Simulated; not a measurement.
# TiZn3 (Pm-3m): further runs

Aim: see how the results for TiZn3 move with the level of theory and the settings. Levels: LDA, PBE, PBEsol, RPBE. Tasks: relaxation of cell and atoms.

All numbers are computed with an electronic-structure code; they aren't measurements. Logs are shortened: lines on timing, memory, paths and dates and some standing lists are left out, and cuts for length are marked.

### 1 The crystal as given

Symmetry: Pm-3m, No. 221, cubic system. Conventional cell: a = 3.881 Å, b = 3.881 Å, c = 3.881 Å, α = 90.00°, β = 90.00°, γ = 90.00°. Zn (site symmetry 4/mmm) has 8 Zn at 2.74 Å and 4 Ti at 2.74 Å as nearest neighbours. Ti (site symmetry m-3m) has 12 Zn at 2.74 Å as nearest neighbours.

The cell comes from a database or a generator and needn't be the stable form of this composition.

### 2 Relaxation of cell and atoms, LDA

The input, input.yaml:

```yaml
crystal:
  lattice:
    - [3.88083322, 0.0, 0.0]
    - [0.0, 3.88083322, 0.0]
    - [0.0, 0.0, 3.88083322]
  atoms:
    - { symbol: Zn, position: [0.5, 0.0, 0.5] }
    - { symbol: Zn, position: [0.5, 0.5, 0.0] }
    - { symbol: Zn, position: [0.0, 0.5, 0.5] }
    - { symbol: Ti, position: [0.0, 0.0, 0.0] }
hamiltonian:
  xc: lda
  pseudopotentials: { kind: paw }
kpoints:
  mp_grid: { grid: [7, 7, 7] }
scf:
  occupations: { method: fermi_dirac, width: 0.05 }
output:
  forces: true
  stress: true
  eigenvalues: true
  write_density: true
  write_potential: true
  elf: true
  volumetric_format: npy
relax:
  f_tol: 0.01
  max_steps: 40
  cell: { stress_tol: 0.05 }
```

Potentials or basis: built-in PAW.

Launch:

```sh
$ dft run input.yaml --threads 2 --pin off --max-ram 5632MiB --backend cpu --events-out ev --progress --plain --runs-dir out
```

The log of the run:

```text
Warning: RAYON_NUM_THREADS=2 ignored (pool sized by the plan → 2); use --threads N
Engine: dft, aarch64-unknown-linux-gnu
Pseudopotentials: kind: paw
Pseudopotential: Zn, paw, valence charge 12, recommended cutoff 420 eV (normal), Zn.paw
Pseudopotential: Ti, paw, valence charge 12, recommended cutoff 420 eV (normal), Ti.paw
Functional definition: SPW92
  exchange = slater_x
  correlation = pw_c
Crystal: 4 atoms, lattice volume = 58.449 Å³
Basis set: ecut = 420 eV, 1189 PW (Γ)
Bands: 29, of which v1, the nominal top of the filled ones, is band 24 counted from 1 (23 counted from 0)
Symmetry: 48 space group operations
Space group: Pm-3m (ITA 221), of the structure as read, at distance tolerance 3.9e-5 Å
k-points: 20 of 343
Non-local potential: Zn, projectors of the file, l = 0: 2, l = 1: 2, l = 2: 3, l = 3: 1
Non-local potential: Ti, projectors of the file, l = 0: 3, l = 1: 2, l = 2: 3, l = 3: 1
PAW form: soft (Blöchl's): semilocal exchange-correlation on the pseudo side does not see the compensation charge
PAW frozen core: Zn, regenerated for the run's functional, and the local potential with it (the file was generated under x = pbe(κ = 0.804, μ = 0.2195149727645171), c = pbe(β = 0.06672455060314922))
PAW frozen core: Ti, regenerated for the run's functional, and the local potential with it (the file was generated under x = pbe(κ = 0.804, μ = 0.2195149727645171), c = pbe(β = 0.06672455060314922))
PAW one-centre angular grid: Zn, 590 points (default); XC on 64 Gauss nodes
PAW one-centre angular grid: Ti, 590 points (default); XC on 64 Gauss nodes
Initial density: superposition of atomic densities (neutral atoms: chi_scale 0, normalization atom), corrected by the library's trained network
Initial wavefunctions: pseudopotential atomic-orbital guess
Functional: x = slater, c = lda
SCF iter   1: F=—  HF=-12189.955562 eV  |F-HF|=—  |Δ(HF+E_count)|=         —  Δρ=1.24e-2  dr2=1.29e-1  ethr=1.77e-3  ⟨swp⟩=6.0  Hψ=2585  notcnv=0
preconditioner: auto → Kerker (q_TF=auto, 2.640 Å⁻¹)  [metal: Δε(μ)=0.011 eV  Ē_g=11.848 eV  σ=0.050 eV  W_gap=0.06  n_scr=18 (ndim 8)  ℏωp=32.9 eV  f_vac=0.000  D(μ)=3.67/eV (n_scr^D=32)]
SCF iter   2: F=—  HF=-12189.940297 eV  |F-HF|=—  |Δ(HF+E_count)|=   1.53e-2  Δρ=5.78e-3  dr2=3.66e-2  ethr=2.70e-4  ⟨swp⟩=2.0  Hψ=829  notcnv=0  defer=1
SCF iter   3: F=—  HF=-12189.935954 eV  |F-HF|=—  |Δ(HF+E_count)|=   4.34e-3  Δρ=2.41e-3  dr2=1.67e-3  ethr=7.62e-5  ⟨swp⟩=2.9  Hψ=1046  notcnv=0  defer=1
SCF iter   4: F=—  HF=-12189.934721 eV  |F-HF|=—  |Δ(HF+E_count)|=   1.23e-3  Δρ=5.68e-4  dr2=2.92e-4  ethr=3.48e-6  ⟨swp⟩=2.0  Hψ=929  notcnv=0  defer=1
SCF iter   5: F=—  HF=-12189.934647 eV  |F-HF|=—  |Δ(HF+E_count)|=   7.40e-5  Δρ=1.66e-4  dr2=2.71e-5  ethr=6.08e-7  ⟨swp⟩=2.0  Hψ=1040  notcnv=0  defer=1
SCF iter   6: F=—  HF=-12189.934636 eV  |F-HF|=—  |Δ(HF+E_count)|=   1.12e-5  Δρ=5.90e-5  dr2=1.82e-6  ethr=5.65e-8  ⟨swp⟩=2.0  Hψ=965  notcnv=0  defer=1
SCF iter   7: F=-12189.934635 eV  HF=-12189.934635 eV  |F-HF|=9.89e-9  |Δ(HF+E_count)|=   6.03e-7  Δρ=1.09e-5  dr2=6.09e-8  ethr=2.08e-10  ⟨swp⟩=7.2  Hψ=4215  notcnv=0
SCF 1 converged in 7 iterations: F = -12189.934635 eV  dr2 = 6.09e-8
relax step   1: F+E_penalty+E_count = -12189.93463509 eV  Δ(F+E_penalty+E_count) = +0.000e0 eV  max|allowed force component| = 1.828e-29 eV/Å  Δτ_max = 0.0000 Å  P = -6.485 GPa  Ω = 58.449 Å³  (7 SCF iters, dr2 threshold 1.00e-7 eV, accepted)
Crystal: 4 atoms, lattice volume = 55.034 Å³
Basis set: ecut = 420 eV, 1045 PW (Γ)
Initial density: handed on by an earlier stage of this run
Initial wavefunctions: those handed on with the density
iter 1 solved again at ethr=1.42e-4 eV; its pass at ethr=3.10e-3 eV (dr2=6.80e-2 eV) is discarded
SCF iter   1: F=—  HF=-12190.023178 eV  |F-HF|=—  |Δ(HF+E_count)|=         —  Δρ=1.04e-2  dr2=6.88e-2  ethr=1.42e-4  ⟨swp⟩=1.1  Hψ=2888  notcnv=0
preconditioner: auto → Kerker (q_TF=auto, 2.667 Å⁻¹)  [metal: Δε(μ)=0.009 eV  Ē_g=11.887 eV  σ=0.050 eV  W_gap=0.04  n_scr=18 (ndim 8)  ℏωp=33.9 eV  f_vac=0.000  D(μ)=3.46/eV (n_scr^D=32)]
SCF iter   2: F=—  HF=-12190.011574 eV  |F-HF|=—  |Δ(HF+E_count)|=   1.16e-2  Δρ=2.92e-3  dr2=1.12e-2  ethr=1.42e-4  ⟨swp⟩=2.0  Hψ=1054  notcnv=0
[... 42 lines left out ...]
relax step   5: F+E_penalty+E_count = -12190.00573324 eV  Δ(F+E_penalty+E_count) = -1.341e-5 eV  max|allowed force component| = 2.168e-29 eV/Å  Δτ_max = 0.0000 Å  P = -0.000 GPa  Ω = 55.124 Å³  energy of the carried Pulay correction = +9.637e-6 eV  (6 SCF iters, dr2 threshold 6.97e-9 eV, accepted)
iter 1 solved again at ethr=5.93e-8 eV; its pass at ethr=3.10e-3 eV (dr2=2.85e-5 eV) is discarded
SCF iter   1: F=—  HF=-12190.005712 eV  |F-HF|=—  |Δ(HF+E_count)|=         —  Δρ=1.27e-6  dr2=3.79e-10  ethr=5.93e-8  ⟨swp⟩=2.8  Hψ=4035  notcnv=0
eigensolver tolerance schedule: the retry pair's looser diagonalisation over-reported the residual by 75028.62 of it (diagonalisation noise at an unbounded share of the residual, at the tolerance the schedule requests for it); recorded, not acted on — ethr = c·dr2/N_el stays at c = 1.0e-1
preconditioner: auto → Kerker (q_TF=auto, 2.666 Å⁻¹)  [metal: Δε(μ)=0.016 eV  Ē_g=12.022 eV  σ=0.050 eV  W_gap=0.08  n_scr=18 (ndim 8)  ℏωp=33.9 eV  f_vac=0.000  D(μ)=3.53/eV (n_scr^D=32)]
SCF iter   2: F=—  HF=-12190.005714 eV  |F-HF|=—  |Δ(HF+E_count)|=   2.63e-6  Δρ=1.13e-6  dr2=3.74e-10  ethr=1.00e-12  ⟨swp⟩=4.2  Hψ=1683  notcnv=0
SCF iter   3: F=—  HF=-12190.005714 eV  |F-HF|=—  |Δ(HF+E_count)|=  6.00e-11  Δρ=2.19e-7  dr2=2.36e-11  ethr=1.00e-12  ⟨swp⟩=2.0  Hψ=878  notcnv=0
iter 4 did not close the SCF: its close was put off for the readings that it lacked (scf_convergence_deferred on its scf_iter line)
SCF iter   4: F=-12190.005714 eV  HF=-12190.005714 eV  |F-HF|=5.46e-12  |Δ(HF+E_count)|=  4.37e-11  Δρ=1.14e-7  dr2=1.04e-11  ethr=1.00e-12  ⟨swp⟩=2.0  Hψ=896  notcnv=0
iter 5 did not close the SCF: its close was put off for the readings that it lacked (scf_convergence_deferred on its scf_iter line)
SCF iter   5: F=-12190.005714 eV  HF=-12190.005714 eV  |F-HF|=7.28e-12  |Δ(HF+E_count)|=  1.82e-12  Δρ=5.47e-8  dr2=2.16e-12  ethr=1.00e-12  ⟨swp⟩=1.0  Hψ=580  notcnv=0
iter 6 did not close the SCF: its close was put off for the readings that it lacked (scf_convergence_deferred on its scf_iter line)
SCF iter   6: F=-12190.005714 eV  HF=-12190.005714 eV  |F-HF|=0.00e0  |Δ(HF+E_count)|=  3.64e-12  Δρ=1.44e-8  dr2=2.10e-13  ethr=1.00e-12  ⟨swp⟩=1.0  Hψ=580  notcnv=0
iter 7 did not close the SCF: its close was put off for the readings that it lacked (scf_convergence_deferred on its scf_iter line)
SCF iter   7: F=-12190.005714 eV  HF=-12190.005714 eV  |F-HF|=3.64e-12  |Δ(HF+E_count)|=    0.00e0  Δρ=3.42e-9  dr2=9.21e-15  ethr=1.00e-12  ⟨swp⟩=1.0  Hψ=580  notcnv=0
SCF iter   8: F=-12190.005714 eV  HF=-12190.005714 eV  |F-HF|=0.00e0  |Δ(HF+E_count)|=    0.00e0  Δρ=3.27e-10  dr2=3.35e-17  ethr=1.00e-12  ⟨swp⟩=3.0  Hψ=2127  notcnv=0
SCF 6 converged in 8 iterations: F = -12190.005714 eV  dr2 = 3.35e-17
relax step   6: F+E_penalty+E_count = -12190.00571420 eV  Δ(F+E_penalty+E_count) = +1.904e-5 eV  max|allowed force component| = 1.396e-29 eV/Å  Δτ_max = 0.0000 Å  P = -0.000 GPa  Ω = 55.124 Å³  stress off target by 2.29e-4 GPa  SCF on the basis re-selected at this cell (its energy is not comparable with the rows above)  (8 SCF iters)
basis re-selected at this cell: Δ(F+E_penalty+E_count) = +1.904e-5 eV, ΔP = -0.000 GPa vs the last step (what re-selecting the basis moved, of the pressure what is left beyond the Pulay correction that the steps carried, after the strain that the cell walked since its last selection, with what the two solves' SCF thresholds leave and, on support functions, any second-order correction that the steps lacked; it is no measure of the basis error at this ecutwfc). This SCF's stress stands 2.29e-4 GPa from its target on what of the cell is left free (relax.cell.stress_tol is 5.00e-2 GPa) and its largest allowed force component is 1.40e-29 eV/Å (relax.f_tol is 1.00e-2 eV/Å): within both
SCF converged after 8 iterations
Free energy (F): -12190.005714 eV
Harris-Foulkes:  -12190.005714 eV  (|F-HF|=0.00e0)
Internal energy: -12189.978192 eV  (E = F + TS)
E sigma→0 (E₀):  -12189.991953 eV
Entropy (-TS):   -0.027522 eV (-6.880 meV/atom)
Fermi energy:    12.838072 eV
--- Per-component energies (eV) ---
  E_band       = 65.348471
  E_kinetic    = 672.739102
  E_local      = -5088.402766  (includes V_loc(G=0)·N_el)
  E_nonlocal   = 1846.698931
  E_hartree    = 2132.038193
  E_xc         = -509.734271
  E_vxc        = -290.192291  (∫ρ·V_xc dr)
  E_paw        = -6252.294807  (= ΣΔE_a)
  E_vpaw       = -1339.569928  (= ΣTr[D̂ρ^β])
  E_aug_tail   = -0.000964  (compensation charges beyond the density's cutoff)
  E_ewald      = -4996.018985
  E_core_change = 4.997374  (= ΣΔE_core)
  E_smearing   = -0.027522  (= −TS)
  E_closure    = -0.000000  (closes the sum)
  Σ components = -12190.005714   (vs F -12190.005714, Δ=0.00e0)
--- Forces (eV/Å), atoms counted from 1 ---
  atom   1  Zn     0.00000000     0.00000000    -0.00000000
  atom   2  Zn     0.00000000    -0.00000000     0.00000000
  atom   3  Zn    -0.00000000    -0.00000000     0.00000000
  atom   4  Ti    -0.00000000     0.00000000    -0.00000000
  max |Σ_I F_I| component: 2.83e-29 eV/Å
--- Stress (GPa, compression-positive) ---
       -0.000229       0.000000      -0.000000
        0.000000      -0.000229      -0.000000
       -0.000000      -0.000000      -0.000229
  P = ⅓ Tr σ = -0.0002 GPa (-0.002 kbar)
--- Band table (eV; the first three rows and the last of 20) ---
  k-point 0: bands = ["-43.1260", "-19.7176", "-19.7176", "-19.7176", "3.0380", "4.8606", "5.0320", "5.0320", "5.0320", "5.0737", "5.0737", "5.8369", "5.8369", "5.8369", "6.1594", "6.1594", "6.3967", "6.4781", "6.4781", "6.4781", "12.1305", "12.1305", "13.0692", "13.0692", "13.0692", "14.5339", "14.5339", "14.5339", "18.8882"]
  k-point 1: bands = ["-43.1257", "-19.7237", "-19.7174", "-19.7174", "3.2609", "4.9170", "5.0589", "5.0805", "5.0805", "5.1086", "5.1450", "5.8120", "5.8459", "5.8459", "6.1219", "6.1614", "6.3614", "6.3836", "6.3836", "6.4782", "10.8196", "12.1744", "12.9013", "12.9013", "13.6109", "14.5295", "14.8860", "14.8860", "18.4538"]
  k-point 2: bands = ["-43.1250", "-19.7374", "-19.7169", "-19.7169", "3.8892", "5.0656", "5.1274", "5.2009", "5.2219", "5.2219", "5.3292", "5.7481", "5.8539", "5.8539", "6.0325", "6.1568", "6.1568", "6.1581", "6.2675", "6.4784", "8.8610", "12.2892", "12.5995", "12.5995", "14.1354", "14.5197", "15.7772", "15.7772", "17.5508"]
  k-point 19: bands = ["-43.1219", "-19.7399", "-19.7394", "-19.7394", "4.9105", "4.9683", "4.9683", "5.0655", "5.5799", "5.5799", "5.6244", "5.8080", "5.8734", "5.8734", "5.9647", "5.9647", "6.3308", "6.3308", "6.4025", "8.8283", "10.3186", "10.3186", "10.8180", "11.6006", "11.6006", "12.0726", "14.9783", "14.9783", "17.2446"]
--- Relaxed structure (4 steps of the walk, 4 accepted, 2 SCFs on fresh bases) ---
  F+E_penalty+E_count = -12190.00571420 eV   max|allowed force component| = 1.396e-29 eV/Å   (the final SCF, on the basis selected at the relaxed cell)
  cell:  # Å, volume = 55.1238 Å³
    - [3.8058045667095826, -7.0617431294198645e-34, -6.419766481290787e-35]
    - [-6.9012489673875946e-34, 3.8058045667095826, -1.6049416203226965e-35]
    - [0.0, -1.6049416203226965e-35, 3.8058045667095826]
  atoms:
    - { symbol: Zn, position: [0.49999999999999994, -4.006323143906414e-36, 0.49999999999999994] }
    - { symbol: Zn, position: [0.49999999999999994, 0.49999999999999994, 2.584724608958753e-37] }
    - { symbol: Zn, position: [8.529591209593047e-36, 0.49999999999999994, 0.49999999999999994] }
    - { symbol: Ti, position: [-2.352099394160036e-35, -2.4554883785130695e-36, -7.754173826873884e-37] }
```

Wall time 6.6 s (2 threads of Arm Neoverse V2, shared host); peak memory 0.35 GiB.

What came out:

| Item | Value |
| --- | --- |
| Free energy | -12190.0057 eV |
| Relaxed volume | 13.78 Å³/atom |
| Relaxed cell | a = 3.806 Å, b = 3.806 Å, c = 3.806 Å, α = 90.00°, β = 90.00°, γ = 90.00° |
| Space group after relaxing (to 0.05 Å) | Pm-3m (No. 221) |
| Energy gained by relaxing | 17.8 meV/atom |
| Ionic steps | 6 |
| Pressure after relaxing | 0.0 GPa |
| Band gap on the k mesh | none (metal or under the smearing width) |

Step by step:
| step | energy change (eV) | largest force (eV/Å) | volume (Å³) |
| --- | --- | --- | --- |
| 1 | 0.0000 | 0.0000 | 58.45 |
| 2 | -0.0722 | 0.0000 | 55.03 |
| 3 | -0.0722 | 0.0000 | 55.15 |
| 4 | -0.0711 | 0.0000 | 55.15 |
| 5 | -0.0711 | 0.0000 | 55.12 |
| 6 | -0.0711 | 0.0000 | 55.12 |

Final structure:
```
CELL_PARAMETERS angstrom
3.80580 0.00000 0.00000
0.00000 3.80580 0.00000
0.00000 0.00000 3.80580
ATOMIC_POSITIONS crystal
Zn 0.50000 0.00000 0.50000
Zn 0.50000 0.50000 0.00000
Zn 0.00000 0.50000 0.50000
Ti 0.00000 0.00000 0.00000
```

Caveat: the plane-wave basis is chosen anew once the cell has moved, so the energies of steps on either side of that aren't comparable; the PAW data sets come from PBE, with cores solved anew for the run's functional, which leaves a small shift of forces and pressure.

### 3 Relaxation of cell and atoms, PBE

input.yaml, as its differences from that of step 2:

```diff
@@ -11,3 +11,3 @@
 hamiltonian:
-  xc: lda
+  xc: pbe
   pseudopotentials: { kind: paw }
@@ -21,6 +21,2 @@
   eigenvalues: true
-  write_density: true
-  write_potential: true
-  elf: true
-  volumetric_format: npy
 relax:
```

Potentials or basis: built-in PAW.

Launch:

```sh
$ dft run input.yaml --threads 2 --pin off --max-ram 5632MiB --backend cpu --events-out ev --progress --plain --runs-dir out
```

The log of the run:

```text
Warning: RAYON_NUM_THREADS=2 ignored (pool sized by the plan → 2); use --threads N
[... 4 set-up lines as earlier in the session ...]
Functional definition: PBE
  parameter kappa = 0.804
  parameter beta = 0.06672455060314922
  exchange = pbe_x(kappa = kappa, mu = beta*pi^2/3)
  correlation = pbe_c(beta = beta)
Crystal: 4 atoms, lattice volume = 58.449 Å³
Basis set: ecut = 420 eV, 1189 PW (Γ), exchange–correlation on 54×54×54 points (8 copies of the dense FFT grid, shifted against one another)
Bands: 29, of which v1, the nominal top of the filled ones, is band 24 counted from 1 (23 counted from 0)
[... 2 set-up lines as earlier in the session ...]
k-points: 20 of 343
[... 7 set-up lines as earlier in the session ...]
Functional: x = pbe(κ = 0.804, μ = 0.2195149727645171), c = pbe(β = 0.06672455060314922)
SCF iter   1: F=—  HF=-12457.544979 eV  |F-HF|=—  |Δ(HF+E_count)|=         —  Δρ=6.85e-3  dr2=5.43e-2  ethr=1.77e-3  ⟨swp⟩=6.0  Hψ=2571  notcnv=0
preconditioner: auto → Kerker (q_TF=auto, 2.640 Å⁻¹)  [metal: Δε(μ)=0.017 eV  Ē_g=11.852 eV  σ=0.050 eV  W_gap=0.08  n_scr=18 (ndim 8)  ℏωp=32.9 eV  f_vac=0.000  D(μ)=3.70/eV (n_scr^D=32)]
SCF iter   2: F=—  HF=-12457.539069 eV  |F-HF|=—  |Δ(HF+E_count)|=   5.91e-3  Δρ=3.55e-3  dr2=1.62e-2  ethr=1.13e-4  ⟨swp⟩=2.0  Hψ=826  notcnv=0
SCF iter   3: F=—  HF=-12457.536750 eV  |F-HF|=—  |Δ(HF+E_count)|=   2.32e-3  Δρ=9.35e-4  dr2=4.46e-4  ethr=3.38e-5  ⟨swp⟩=2.0  Hψ=694  notcnv=0  defer=1
SCF iter   4: F=—  HF=-12457.536627 eV  |F-HF|=—  |Δ(HF+E_count)|=   1.22e-4  Δρ=4.90e-4  dr2=1.04e-4  ethr=9.30e-7  ⟨swp⟩=2.0  Hψ=973  notcnv=0
SCF iter   5: F=—  HF=-12457.536587 eV  |F-HF|=—  |Δ(HF+E_count)|=   4.08e-5  Δρ=2.17e-4  dr2=2.83e-5  ethr=2.17e-7  ⟨swp⟩=2.0  Hψ=885  notcnv=0
[... 50 lines left out ...]
--- Per-component energies (eV) ---
  E_band       = 21.004563
  E_kinetic    = 666.248447
  E_local      = -5301.269426  (includes V_loc(G=0)·N_el)
  E_nonlocal   = 1835.792347
  E_hartree    = 2220.204263
  E_xc         = -512.464949
  E_vxc        = -282.199211  (∫ρ·V_xc dr)
  E_paw        = -6517.366186  (= ΣΔE_a)
  E_vpaw       = -1337.975344  (= ΣTr[D̂ρ^β])
  E_aug_tail   = -0.000954  (compensation charges beyond the density's cutoff)
  E_ewald      = -4848.669536
  E_smearing   = -0.029420  (= −TS)
  E_closure    = -0.000000  (closes the sum)
  Σ components = -12457.555415   (vs F -12457.555415, Δ=0.00e0)
--- Forces (eV/Å), atoms counted from 1 ---
  atom   1  Zn     0.00000000    -0.00000000     0.00000000
  atom   2  Zn    -0.00000000    -0.00000000    -0.00000000
  atom   3  Zn    -0.00000000     0.00000000     0.00000000
  atom   4  Ti     0.00000000     0.00000000    -0.00000000
  max |Σ_I F_I| component: 3.42e-30 eV/Å
--- Stress (GPa, compression-positive) ---
        0.011486       0.000000       0.000000
       -0.000000       0.011486      -0.000000
        0.000000      -0.000000       0.011486
  P = ⅓ Tr σ = 0.0115 GPa (0.115 kbar)
--- Band table (eV; the first three rows and the last of 20) ---
  k-point 0: bands = ["-44.9161", "-21.1848", "-21.1848", "-21.1848", "2.5881", "4.2080", "4.3614", "4.3614", "4.3614", "4.4128", "4.4128", "5.0441", "5.0441", "5.0441", "5.3038", "5.3038", "5.5078", "5.5738", "5.5738", "5.5738", "11.0985", "11.0985", "12.0677", "12.0677", "12.0677", "13.3355", "13.3355", "13.3355", "17.1948"]
  k-point 1: bands = ["-44.9159", "-21.1887", "-21.1847", "-21.1847", "2.7966", "4.2560", "4.3835", "4.4022", "4.4022", "4.4400", "4.4726", "5.0239", "5.0501", "5.0501", "5.2724", "5.3053", "5.4783", "5.4963", "5.4963", "5.5739", "9.8700", "11.1526", "11.9092", "11.9092", "12.5399", "13.3332", "13.6732", "13.6732", "16.8359"]
  k-point 2: bands = ["-44.9155", "-21.1972", "-21.1843", "-21.1843", "3.3860", "4.3820", "4.4393", "4.5154", "4.5212", "4.5212", "4.6269", "4.9724", "5.0533", "5.0533", "5.1990", "5.3028", "5.3089", "5.3089", "5.3997", "5.5740", "8.0081", "11.2952", "11.6376", "11.6376", "13.0157", "13.3281", "14.5103", "14.5103", "16.0392"]
  k-point 19: bands = ["-44.9138", "-21.1992", "-21.1989", "-21.1989", "4.2735", "4.3227", "4.3227", "4.3779", "4.8187", "4.8187", "4.8561", "5.0144", "5.0692", "5.0692", "5.1521", "5.1521", "5.4524", "5.4524", "5.5113", "8.0361", "9.3390", "9.3390", "9.9304", "10.6300", "10.6300", "11.0995", "13.7684", "13.7684", "15.7382"]
--- Relaxed structure (3 steps of the walk, 3 accepted, 1 SCFs on fresh bases) ---
  F+E_penalty+E_count = -12457.55541454 eV   max|allowed force component| = 8.283e-30 eV/Å   (the final SCF, on the basis selected at the relaxed cell)
  cell:  # Å, volume = 60.3037 Å³
    - [3.921461697859774, -3.6913657267422018e-34, 2.728400754548584e-34]
    - [-4.33334237487128e-34, 3.921461697859774, 1.283953296258157e-34]
    - [1.6049416203226965e-35, 1.283953296258157e-34, 3.921461697859774]
  atoms:
    - { symbol: Zn, position: [0.5, -1.1631260740229649e-36, 0.5] }
    - { symbol: Zn, position: [0.5, 0.5, -5.815630370160849e-37] }
    - { symbol: Zn, position: [-8.33573686391451e-36, 0.5, 0.5] }
    - { symbol: Ti, position: [1.182511508602528e-35, 1.6800709958208334e-36, 1.938543456720234e-37] }
```

Run time: 4.3 s. Hardware: 2 threads of Arm Neoverse V2, shared host; peak memory 0.36 GiB.

Results:

```
Free energy                            : -12457.5554 eV
Relaxed volume                         : 15.08 Å³/atom
Relaxed cell                           : a = 3.921 Å, b = 3.921 Å, c = 3.921 Å, α = 90.00°, β = 90.00°, γ = 90.00°
Space group after relaxing (to 0.05 Å) : Pm-3m (No. 221)
Energy gained by relaxing              : 4.7 meV/atom
Ionic steps                            : 4
Pressure after relaxing                : 0.0 GPa
Band gap on the k mesh                 : none (metal or under the smearing width)
```

Step by step:
| step | energy change (eV) | largest force (eV/Å) | volume (Å³) |
| --- | --- | --- | --- |
| 1 | 0.0000 | 0.0000 | 58.45 |
| 2 | -0.0179 | 0.0000 | 60.27 |
| 3 | -0.0179 | 0.0000 | 60.30 |
| 4 | -0.0189 | 0.0000 | 60.30 |

Final structure:
```
Zn Ti
1.0
     3.92146    0.00000    0.00000
     0.00000    3.92146    0.00000
     0.00000    0.00000    3.92146
Zn Ti
3 1
Direct
  0.50000 0.00000 0.50000
  0.50000 0.50000 0.00000
  0.00000 0.50000 0.50000
  0.00000 0.00000 0.00000
```

Levels at points of the mesh, in eV from the Fermi level:
```tsv
k point	band 22	band 23	band 24	band 25	band 26	band 27
(0.00, 0.00, 0.00)	-0.75	0.22	0.22	0.22	1.49	1.49
```

Caveat: the plane-wave basis is chosen anew once the cell has moved, so the energies of steps on either side of that aren't comparable.

(Part 1 of 2 ends here.)
